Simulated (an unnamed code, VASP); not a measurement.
One calculation of NiH2O2, two programs

```
Ni O H
1.0
     3.12680    0.00000    0.00000
    -1.56340    2.70789    0.00000
     0.00000    0.00000    4.60600
Ni O H
1 2 2
Direct
  0.00000 0.00000 0.00000
  0.66667 0.33333 0.78470
  0.33333 0.66667 0.21530
  0.66667 0.33333 0.54630
  0.33333 0.66667 0.45370
```

Alike in both runs: task single point; functional PBE; k mesh 10 × 10 × 6; occupations fermi-dirac, width 0.05 eV; collinear spin.

|  | VASP | unnamed code |
| --- | --- | --- |
| version | VASP 6.6.1 | unnamed code |
| potentials or method | VASP PAW PBE potentials, release 64 (Ni, O, H) | unnamed-code PAW |
| plane-wave cutoff (eV) | 520 | 420 |
| valence electrons in the cell | 24 | 32 |

|  | VASP | unnamed code | unnamed code less VASP |
| --- | --- | --- | --- |
| gap on the k mesh at the Fermi level (eV) | 0.91 | 0.95 | +0.037 |
| least direct gap on the mesh (eV) | 1.31 | 1.35 | +0.039 |
| pressure (GPa) | -7.2 | -7.2 | +0.01 |
| largest component of the traceless stress (GPa) | 23.11 | 23.62 | +0.518 |
| rms of the force components (eV/Å) | 1.889 | 1.923 | +0.0338 |
| net moment per atom (μB) | 0.40 | 0.40 | 0.000 |
| size of the moment on the site where the two differ most (μB) | 0.17 | 0.10 | -0.069 |

Site moments also hang on the region over which each program counts them. Atom by atom the forces differ by 0.034 eV/Å (rms over components). With one functional, cell and mesh, what is left measures potentials, basis and numerics. The two sets of potentials don't hold the same shells in valence.

Caveats: a cell with one magnetic atom can't hold antiferromagnetic order, which such compounds often take; forces of over 1 eV/Å show positions far from the minimum, so gaps and moduli don't describe the material at rest; the pressure holds a Pulay correction of +0.8 GPa for the finite cutoff (unnamed code). A k mesh can miss the band edges.

Time and hardware:

|  | VASP | unnamed code |
| --- | --- | --- |
| wall time | not given | 6.8 s |
| run on | 1 core | 2 threads |
| processor | Intel Xeon Platinum 8259CL (Skylake/Cascade Lake) | Intel Xeon at 2.7 GHz |
| launch command | `mpirun -np 1 vasp_std > vasp.out` | `dft run input.yaml --threads 2 --pin off --max-ram 5120MiB --backend cpu --events-out ev --progress --plain --runs-dir out` |

Each time is that of a single run on a host shared with other jobs, which can slow it. A time includes anything else that the run computed. The unnamed code was a development build.
